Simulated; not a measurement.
## LiTi2S4: competing structures

Computed with an electronic-structure code, DFT PBEsol, scalar-relativistic, plane waves, PAW. All cells share a 420 eV cutoff and Γ-centred k meshes spaced at most 0.3 Å⁻¹ (0.19 for metals, 2π included).

These are static lattice energies at zero pressure. The comparison covers the computed candidates alone. The k mesh leaves about 4 meV/atom of noise in metals. No run is spin-polarised.

| # | started from | space group | atoms | V (Å³/atom) | ΔE (meV/atom) | gap on mesh (eV) |
| --- | --- | --- | --- | --- | --- | --- |
| 1 | database cell | C2/m (No. 12) | 7 | 17.2 | 0 | 0.00 |
| 2 | database cell | Fd-3m (No. 227) | 14 | 18.0 | 64 | 0.00 |

The lowest structure: Space group C2/m (No. 12), monoclinic, a = 13.552 Å, b = 3.365 Å, c = 5.821 Å, β = 115.0°. Around Li lie 6 S at 2.53–2.54 Å; Ti has 6 S at 2.40–2.44 Å; around S on Wyckoff site i (2 atoms of the primitive cell) lie 3 Ti at 2.40–2.42 Å and 1 Li at 2.54 Å; S on Wyckoff site i (2 atoms of the primitive cell) is coordinated by 3 Ti at 2.42–2.44 Å and 2 Li at 2.53 Å. Its energy against the elements is -1.47 eV/atom. Energies over the elements count from the lowest elemental structures computed at the same level, with no empirical corrections.

```cif
data_structure
_symmetry_space_group_name_H-M 'C2/m'
_symmetry_Int_Tables_number 12
_cell_length_a 13.5519
_cell_length_b 3.3655
_cell_length_c 5.8208
_cell_angle_alpha 90.000
_cell_angle_beta 115.016
_cell_angle_gamma 90.000
_cell_volume 240.57
loop_
_atom_site_label
_atom_site_type_symbol
_atom_site_symmetry_multiplicity
_atom_site_Wyckoff_symbol
_atom_site_fract_x
_atom_site_fract_y
_atom_site_fract_z
_atom_site_occupancy
Li1 Li 2 d 0.00000 0.50000 0.50000 1
Ti1 Ti 4 i 0.25234 0.50000 0.75865 1
S1 S 4 i 0.13080 0.50000 0.96582 1
S2 S 4 i 0.13357 0.00000 0.46887 1
```

The second: Space group Fd-3m (No. 227), cubic, a = 10.021 Å. Li is coordinated by 4 S at 2.30 Å; Ti has 6 S at 2.43 Å; S has 1 Li at 2.30 Å and 3 Ti at 2.43 Å.

Time and hardware: 8 of the runs behind this needed 2.1 s to 17 min of wall time each (median 19 s), on 1 to 8 threads of Arm Neoverse V2 (where recorded). Some hosts were shared, and the program was a development build.
